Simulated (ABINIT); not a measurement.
# CsBr (Fm-3m) in ABINIT: reference runs

Reference runs on CsBr: the cell as given and a disturbed copy.

Everything below comes from runs of ABINIT 10.8.3 (patched build). Logs are shortened: lines on timing, memory, paths and dates and some standing lists are left out, and cuts for length are marked. The log counts tension as positive stress, the text compression.

## Step 1: The structure

Symmetry: Fm-3m, No. 225, cubic system. Conventional cell: a = 7.322 Å, b = 7.322 Å, c = 7.322 Å, α = 90.00°, β = 90.00°, γ = 90.00°. Cs (site symmetry m-3m) has 6 Br at 3.66 Å as nearest neighbours. Around Br (site symmetry m-3m) lie 6 Cs at 3.66 Å.

The cell comes from a database or a generator and needn't be the stable form of this composition.

## Step 2: Single point, PBE

run.abi

```
pp_dirpath "./"
pseudos "Cs.GGA_PBE-JTH.xml, Br.GGA_PBE-JTH.xml"

structure "poscar:POSCAR"
natom 2

ecut 20.0
pawecutdg 40.0

kptopt 1
ngkpt 6 6 6
nshiftk 1
shiftk 0.0 0.0 0.0

ixc 11

nband 12
occopt 3
tsmear 0.00183747

nstep 100
tolvrs 1.0e-9

iomode 3
prtwf 0
prteig 0
prtebands 0
enunit 1
prtden 1
prtvha 1
prtvclmb 1
prtpot 1
```

POSCAR

```
CsBr
1.0
    0.0000000000      3.6610350593      3.6610350593
    3.6610350593      0.0000000000      3.6610350593
    3.6610350593      3.6610350593      0.0000000000
Cs Br
1 1
Direct
    0.0000000000      0.0000000000      0.0000000000  Cs
    0.5000000000      0.5000000000      0.5000000000  Br
```

Potentials or basis: JTH PAW PBE v2.0.

Run with:

```bash
$ abinit run.abi > log 2>&1
```

run.abo:

```text
.Version 10.8.3 of ABINIT
 Symmetries : space group Fm -3 m (#225); Bravais cF (face-center cubic)
================================================================================
 Values of the parameters that define the memory need of the present run
     intxc =       0    ionmov =       0      iscf =      17    lmnmax =      18
     lnmax =       6     mgfft =      40  mpssoang =       3    mqgrid =    3001
     natom =       2  nloc_mem =       2    nspden =       1   nspinor =       1
    nsppol =       1      nsym =      48    n1xccc =       1    ntypat =       2
    occopt =       3   xclevel =       2
       mpw =        2838          nfft =       64000          nkpt =          16
 PAW method is used; the additional fine FFT grid is defined by:
   mgfftf=        60    nfftf =    216000
================================================================================
================================================================================

--------------------------------------------------------------------------------
------------- Echo of variables that govern the present computation ------------
--------------------------------------------------------------------------------
 -outvars: echo values of preprocessed input variables --------
            acell      1.0000000000E+00  1.0000000000E+00  1.0000000000E+00 Bohr
              amu      1.32905430E+02  7.99040000E+01
             ecut      2.00000000E+01 Hartree
           enunit           1
              ixc          11
         kptrlatt        6    0    0      0    6    0      0    0    6
          kptrlen      5.87041769E+01
            natom           2
            nband          12
            ngfft          40      40      40
          ngfftdg          60      60      60
             nkpt          16
            nstep         100
             nsym          48
           ntypat           2
           occopt           3
        pawecutdg      4.00000000E+01 Hartree
         pawxcdev           0
        prtebands           0
           prteig           0
           prtpot           1
         prtvclmb           1
           prtvha           1
            prtwf           0
            rprim      0.0000000000E+00  6.9183535994E+00  6.9183535994E+00
                       6.9183535994E+00  0.0000000000E+00  6.9183535994E+00
                       6.9183535994E+00  6.9183535994E+00  0.0000000000E+00
          spgroup         225
           tolvrs      1.00000000E-09
           tsmear      1.83747000E-03 Hartree
            typat      1  2
           useylm           1
           xangst      0.0000000000E+00  0.0000000000E+00  0.0000000000E+00
                       3.6610350593E+00  3.6610350593E+00  3.6610350593E+00
            xcart      0.0000000000E+00  0.0000000000E+00  0.0000000000E+00
                       6.9183535994E+00  6.9183535994E+00  6.9183535994E+00
             xred      0.0000000000E+00  0.0000000000E+00  0.0000000000E+00
                       5.0000000000E-01  5.0000000000E-01  5.0000000000E-01
            znucl       55.00000   35.00000

================================================================================

 chkinp: Checking input parameters for consistency.

================================================================================
== DATASET  1 ==================================================================

--- !DatasetInfo
iteration_state: {dtset: 1, }
dimensions: {natom: 2, nkpt: 16, mband: 12, nsppol: 1, nspinor: 1, nspden: 1, mpw: 2838, }
cutoff_energies: {ecut:  20.0, pawecutdg:  40.0, }
electrons: {nelect:   1.60000000E+01, charge:   0.00000000E+00, occopt:   3.00000000E+00, tsmear:   1.83747000E-03, }
meta: {optdriver: 0, ionmov: 0, optcell: 0, iscf: 17, paral_kgb: 0, }
...

 Exchange-correlation functional for the present dataset will be:
  GGA: Perdew-Burke-Ernzerhof functional - ixc=11
  J.P.Perdew, K.Burke, M.Ernzerhof, PRL 77, 3865 (1996)

 Real(R)+Recip(G) space primitive vectors, cartesian coordinates (Bohr,Bohr^-1):
 R(1)=  0.0000000  6.9183536  6.9183536  G(1)= -0.0722715  0.0722715  0.0722715
 R(2)=  6.9183536  0.0000000  6.9183536  G(2)=  0.0722715 -0.0722715  0.0722715
 R(3)=  6.9183536  6.9183536  0.0000000  G(3)=  0.0722715  0.0722715 -0.0722715
 Unit cell volume ucvol=  6.6227485E+02 bohr^3
 Angles (23,13,12)=  6.00000000E+01  6.00000000E+01  6.00000000E+01 degrees

 Coarse grid specifications (used for wave-functions):

 getcut: wavevector=  0.0000  0.0000  0.0000  ngfft=  40  40  40
         ecut(hartree)=     20.000   => boxcut(ratio)=   2.03078

 Fine grid specifications (used for densities):

 getcut: wavevector=  0.0000  0.0000  0.0000  ngfft=  60  60  60
         ecut(hartree)=     40.000   => boxcut(ratio)=   2.15396

--- Pseudopotential description ------------------------------------------------
- pspini: atom type   1  psp file is ./Cs.GGA_PBE-JTH.xml
 Pseudopotential format is: paw10
 basis_size (lnmax)=  6 (lmn_size= 18), orbitals=   0   0   1   1   2   2
 Spheres core radius: rc_sph= 2.20660278
 Shapefunction is SIN type: shapef(r)=[sin(pi*r/rshp)/(pi*r/rshp)]**2
 Radius for shape functions =  2.00394208
 Compensation charge density is not taken into account in XC energy/potential

- pspini: atom type   2  psp file is ./Br.GGA_PBE-JTH.xml
 Pseudopotential format is: paw10
 basis_size (lnmax)=  4 (lmn_size=  8), orbitals=   0   0   1   1
 Spheres core radius: rc_sph= 2.20918964
 Shapefunction is BESSEL type: shapef(r,l)=aa(1,l)*jl(q(1,l)*r)+aa(2,l)*jl(q(2,l)*r)
 Radius for shape functions =  2.00422552
 Compensation charge density is not taken into account in XC energy/potential

   1.32350113E+03                                ecore*ucvol(ha*bohr**3)
--------------------------------------------------------------------------------

[... 7 lines left out ...]

     iter   Etot(hartree)      deltaE(h)  residm     nres2
 ETOT  1  -34.178754161837    -3.418E+01 1.217E-02 1.479E+00
 ETOT  2  -34.185859847940    -7.106E-03 2.453E-03 2.831E-01
 ETOT  3  -34.185388969746     4.709E-04 5.528E-04 1.063E-01
 ETOT  4  -34.185970391524    -5.814E-04 1.908E-04 7.028E-03
 ETOT  5  -34.186140750531    -1.704E-04 1.737E-04 3.974E-04
 ETOT  6  -34.186157287110    -1.654E-05 5.775E-05 1.846E-05
 ETOT  7  -34.186157832365    -5.453E-07 5.081E-05 3.301E-06
 ETOT  8  -34.186157895866    -6.350E-08 4.922E-05 1.803E-07
 ETOT  9  -34.186157899001    -3.135E-09 3.779E-05 3.336E-09
 ETOT 10  -34.186157899029    -2.845E-11 3.252E-05 4.145E-10

 At SCF step   10       nres2   =  4.15E-10 < tolvrs=  1.00E-09 =>converged.

 Cartesian components of stress tensor (hartree/bohr^3)
  sigma(1 1)= -6.79556713E-06  sigma(3 2)=  0.00000000E+00
  sigma(2 2)= -6.79556713E-06  sigma(3 1)=  0.00000000E+00
  sigma(3 3)= -6.79556713E-06  sigma(2 1)=  0.00000000E+00

--- !ResultsGS
iteration_state: {dtset: 1, }
comment   : Summary of ground state results
lattice_vectors:
- [  0.0000000,   6.9183536,   6.9183536, ]
- [  6.9183536,   0.0000000,   6.9183536, ]
- [  6.9183536,   6.9183536,   0.0000000, ]
lattice_lengths: [   9.78403,    9.78403,    9.78403, ]
lattice_angles: [ 60.000,  60.000,  60.000, ] # degrees, (23, 13, 12)
lattice_volume:   6.6227485E+02
convergence: {deltae: -2.845E-11, res2:  4.145E-10, residm:  3.252E-05, diffor: null, }
etotal    :  -3.41861579E+01
entropy   :   0.00000000E+00
fermie    :   3.11430533E-03
cartesian_stress_tensor: # hartree/bohr^3
- [ -6.79556713E-06,   0.00000000E+00,   0.00000000E+00, ]
- [  0.00000000E+00,  -6.79556713E-06,   0.00000000E+00, ]
- [  0.00000000E+00,   0.00000000E+00,  -6.79556713E-06, ]
pressure_GPa:   1.9993E-01
xred      :
- [  0.0000E+00,   0.0000E+00,   0.0000E+00, Cs]
- [  5.0000E-01,   5.0000E-01,   5.0000E-01, Br]
cartesian_forces: # hartree/bohr
- [ -0.00000000E+00,  -0.00000000E+00,  -0.00000000E+00, ]
- [ -0.00000000E+00,  -0.00000000E+00,  -0.00000000E+00, ]
force_length_stats: {min:   0.00000000E+00, max:   0.00000000E+00, mean:   0.00000000E+00, }
...

 Integrated electronic density in atomic spheres:
 ------------------------------------------------
 Atom  Sphere_radius  Integrated_density
    1        2.20660          5.38682931
    2        2.20919          4.96053267

================================================================================

 ----iterations are completed or convergence reached----

 Mean square residual over all n,k,spin=   17.331E-08; max=  32.516E-06
 reduced coordinates (array xred) for    2 atoms
       0.000000000000      0.000000000000      0.000000000000
       0.500000000000      0.500000000000      0.500000000000
 rms dE/dt=  0.0000E+00; max dE/dt=  0.0000E+00; dE/dt below (all hartree)
    1       0.000000000000      0.000000000000      0.000000000000
    2       0.000000000000      0.000000000000      0.000000000000

 cartesian coordinates (angstrom) at end:
    1      0.00000000000000     0.00000000000000     0.00000000000000
    2      3.66103505930000     3.66103505930000     3.66103505930000

 cartesian forces (hartree/bohr) at end:
    1     -0.00000000000000    -0.00000000000000    -0.00000000000000
    2     -0.00000000000000    -0.00000000000000    -0.00000000000000
 frms,max,avg= 0.0000000E+00 0.0000000E+00   0.000E+00  0.000E+00  0.000E+00 h/b

 cartesian forces (eV/Angstrom) at end:
    1     -0.00000000000000    -0.00000000000000    -0.00000000000000
    2     -0.00000000000000    -0.00000000000000    -0.00000000000000
 frms,max,avg= 0.0000000E+00 0.0000000E+00   0.000E+00  0.000E+00  0.000E+00 e/A
 length scales=  1.000000000000  1.000000000000  1.000000000000 bohr
              =  0.529177210544  0.529177210544  0.529177210544 angstroms
 Fermi (or HOMO) energy (eV) =   0.08474   Average Vxc (eV)=  -7.15054
 Eigenvalues (   eV  ) for nkpt=  16  k points:
 kpt#   1, nband= 12, wtk=  0.00463, kpt=  0.0000  0.0000  0.0000 (reduced coord)
 -21.65328  -14.28967   -8.40454   -8.40454   -8.40454   -2.26036   -2.26036   -2.26036
   2.05847    4.20100    4.20100    4.20100
 prteigrs : prtvol=0 or 1, do not print more k-points.

--- !EnergyTerms
iteration_state     : {dtset: 1, }
comment             : Components of total free energy in Hartree
kinetic             :  1.01254235428091E+01
hartree             :  5.96989591068363E+00
xc                  : -1.84720682457609E+01
Ewald energy        : -2.64997445774771E+01
psp_core            :  1.99841671814386E+00
local_psp           : -1.79104859766098E+01
PAW spherical_terms :  1.06023983989999E+01
internal            : -3.41861642292113E+01
'-kT*entropy'       :  1.25294870812291E-15
total_energy        : -3.41861642292113E+01
total_energy_eV     : -9.30252919109607E+02
...

--- !EnergyTermsDC
iteration_state     : {dtset: 1, }
comment             : '"Double-counting" decomposition of free energy'
band_energy         : -5.06693540479116E+00
Ewald energy        : -2.64997445774771E+01
psp_core            :  1.99841671814386E+00
xc_dc               : -1.48871941324879E+01
PAW spherical_terms :  1.02692994975833E+01
internal            : -3.41861578990290E+01
'-kT*entropy'       :  1.25294870812291E-15
total_energy_dc     : -3.41861578990290E+01
total_energy_dc_eV  : -9.30252746856573E+02
...

--- !EnergyTermsWithPAWCore
iteration_state     : {dtset: 1, }
comment             : 'Components of total free energy, including PAW core contributions'
Total energy        : -1.03935644967993E+04
Total energy DC     : -1.03935644904691E+04
Total energy (eV)   : -2.82823297994921E+05
Total energy DC (eV): -2.82823297822668E+05
...

 Cartesian components of stress tensor (hartree/bohr^3)
  sigma(1 1)= -6.79556713E-06  sigma(3 2)=  0.00000000E+00
  sigma(2 2)= -6.79556713E-06  sigma(3 1)=  0.00000000E+00
  sigma(3 3)= -6.79556713E-06  sigma(2 1)=  0.00000000E+00

-Cartesian components of stress tensor (GPa)         [Pressure=  1.9993E-01 GPa]
- sigma(1 1)= -1.99932488E-01  sigma(3 2)=  0.00000000E+00
- sigma(2 2)= -1.99932488E-01  sigma(3 1)=  0.00000000E+00
- sigma(3 3)= -1.99932488E-01  sigma(2 1)=  0.00000000E+00

== END DATASET(S) ==============================================================
================================================================================

 -outvars: echo values of variables after computation  --------
            acell      1.0000000000E+00  1.0000000000E+00  1.0000000000E+00 Bohr
           etotal     -3.4186157899E+01
            fcart     -0.0000000000E+00 -0.0000000000E+00 -0.0000000000E+00
                      -0.0000000000E+00 -0.0000000000E+00 -0.0000000000E+00
            rprim      0.0000000000E+00  6.9183535994E+00  6.9183535994E+00
                       6.9183535994E+00  0.0000000000E+00  6.9183535994E+00
                       6.9183535994E+00  6.9183535994E+00  0.0000000000E+00
           strten     -6.7955671346E-06 -6.7955671347E-06 -6.7955671347E-06
                       0.0000000000E+00  0.0000000000E+00  0.0000000000E+00
           xangst      0.0000000000E+00  0.0000000000E+00  0.0000000000E+00
                       3.6610350593E+00  3.6610350593E+00  3.6610350593E+00
             xred      0.0000000000E+00  0.0000000000E+00  0.0000000000E+00
                       5.0000000000E-01  5.0000000000E-01  5.0000000000E-01
 Calculation completed.
```

It took 22 s on 1 thread of Intel Xeon Platinum 8259CL at 2.50GHz (Skylake/Cascade Lake), shared host; peak memory 0.16 GiB.

What came out:

* Free energy: -930.2527 eV
* Pressure: 0.2 GPa
* Band gap on the k mesh: 4.32 eV, direct
* Valence electrons inside the program's atomic spheres: Cs 5.39; Br 4.96

Levels at points of the mesh, in eV from the valence-band top:
| k point | band 5 | band 6 | band 7 | band 8 | band 9 | band 10 | band 11 | band 12 |
| --- | --- | --- | --- | --- | --- | --- | --- | --- |
| (0.00, 0.00, 0.00) | -6.14 | 0.00 | 0.00 | 0.00 | 4.32 | 6.46 | 6.46 | 6.46 |
| (0.50, 0.00, 0.00) | -6.15 | -0.69 | -0.34 | -0.34 | 6.70 | 6.89 | 8.15 | 8.15 |
| (0.50, 0.50, 0.00) | -6.26 | -0.12 | -0.03 | -0.03 | 5.08 | 6.65 | 8.12 | 8.59 |

Caveat: spin-orbit coupling is left out, which moves the levels of the heavy elements. As with any semilocal functional, this PBE gap is likely too small.

## Step 3: Single point, PBE (atoms moved at random, drawn with an rms of 0.05 Å)

run.abi

```
pp_dirpath "./"
pseudos "Cs.GGA_PBE-JTH.xml, Br.GGA_PBE-JTH.xml"

acell 3*1.0 Angstrom
rprim
     0.0000000000     3.6610350593     3.6610350593
     3.6610350593     0.0000000000     3.6610350593
     3.6610350593     3.6610350593     0.0000000000
ntypat 2
znucl 55 35
natom 2
typat 1 2
xred
    -0.0035120000     0.0014610000     0.0041110000
     0.5005020000     0.4980900000     0.4989750000
chkprim 0
chksymtnons 0
tolsym 1.0e-6

ecut 20.0
pawecutdg 40.0

kptopt 1
ngkpt 6 6 6
nshiftk 1
shiftk 0.0 0.0 0.0

ixc 11

nband 12
occopt 3
tsmear 0.00183747

nstep 100
tolvrs 1.0e-9

iomode 3
prtwf 0
prtden 0
prteig 0
prtebands 0
enunit 2
```

Potentials or basis: JTH PAW PBE v2.0.

Run with:

```bash
$ abinit run.abi > log 2>&1
```

run.abo:

```text
.Version 10.8.3 of ABINIT
 Symmetries : space group P1 (#  1); Bravais aP (primitive triclinic)
================================================================================
 Values of the parameters that define the memory need of the present run
     intxc =       0    ionmov =       0      iscf =      17    lmnmax =      18
     lnmax =       6     mgfft =      40  mpssoang =       3    mqgrid =    3001
     natom =       2  nloc_mem =       2    nspden =       1   nspinor =       1
    nsppol =       1      nsym =       1    n1xccc =       1    ntypat =       2
    occopt =       3   xclevel =       2
       mpw =        2838          nfft =       64000          nkpt =         112
 PAW method is used; the additional fine FFT grid is defined by:
   mgfftf=        60    nfftf =    216000
================================================================================
================================================================================

--------------------------------------------------------------------------------
------------- Echo of variables that govern the present computation ------------
--------------------------------------------------------------------------------
 -outvars: echo values of preprocessed input variables --------
            acell      1.8897261259E+00  1.8897261259E+00  1.8897261259E+00 Bohr
              amu      1.32905430E+02  7.99040000E+01
          chkprim           0
      chksymtnons           0
             ecut      2.00000000E+01 Hartree
           enunit           2
                       outvar_i_n : Printing only first  50 k-points.
              ixc          11
                       outvar_i_n : Printing only first  50 k-points.
[... 224 lines left out ...]
total_energy_dc_eV  : -9.30252348287059E+02
...

--- !EnergyTermsWithPAWCore
iteration_state     : {dtset: 1, }
comment             : 'Components of total free energy, including PAW core contributions'
Total energy        : -1.03935644753078E+04
Total energy DC     : -1.03935644758220E+04
Total energy (eV)   : -2.82823297410109E+05
Total energy DC (eV): -2.82823297424099E+05
...

 Cartesian components of stress tensor (hartree/bohr^3)
  sigma(1 1)= -7.15893613E-06  sigma(3 2)= -1.34831211E-09
  sigma(2 2)= -6.77699769E-06  sigma(3 1)= -3.46846108E-09
  sigma(3 3)= -6.77512221E-06  sigma(2 1)=  8.88081853E-09

-Cartesian components of stress tensor (GPa)         [Pressure=  2.0311E-01 GPa]
- sigma(1 1)= -2.10623173E-01  sigma(3 2)= -3.96687118E-05
- sigma(2 2)= -1.99386156E-01  sigma(3 1)= -1.02045648E-04
- sigma(3 3)= -1.99330977E-01  sigma(2 1)=  2.61282702E-04

== END DATASET(S) ==============================================================
================================================================================

 -outvars: echo values of variables after computation  --------
            acell      1.8897261259E+00  1.8897261259E+00  1.8897261259E+00 Bohr
           etotal     -3.4186143252E+01
            fcart     -4.8509303720E-04 -6.3935128416E-05  3.7935332050E-05
                       4.8509303720E-04  6.3935128416E-05 -3.7935332050E-05
            rprim      0.0000000000E+00  3.6610350593E+00  3.6610350593E+00
                       3.6610350593E+00  0.0000000000E+00  3.6610350593E+00
                       3.6610350593E+00  3.6610350593E+00  0.0000000000E+00
           strten     -7.1589361322E-06 -6.7769976883E-06 -6.7751222058E-06
                      -1.3483121099E-09 -3.4684610779E-09  8.8808185305E-09
           xangst      2.0399287350E-02  2.1929600005E-03 -7.5087829066E-03
                       3.6502899214E+00  3.6591203380E+00  3.6558803219E+00
             xred     -3.5120000000E-03  1.4610000000E-03  4.1110000000E-03
                       5.0050200000E-01  4.9809000000E-01  4.9897500000E-01
 Calculation completed.
```

Wall time 2.3 min (1 thread of Intel Xeon Platinum 8259CL at 2.50GHz (Skylake/Cascade Lake), shared host); peak memory 0.27 GiB.

Results:

```
Free energy                                           : -930.2523 eV
Pressure                                              : 0.2 GPa
Largest force                                         : 0.025 eV/Å
Band gap on the k mesh                                : 4.32 eV, direct
Valence electrons inside the program's atomic spheres : Cs 5.37; Br 4.95
```

Forces in eV/Å, atoms in the order of the input:
```
Cs  -0.025 -0.003  0.002
Br   0.025  0.003 -0.002
```

Caveat: spin-orbit coupling is left out, which moves the levels of the heavy elements.
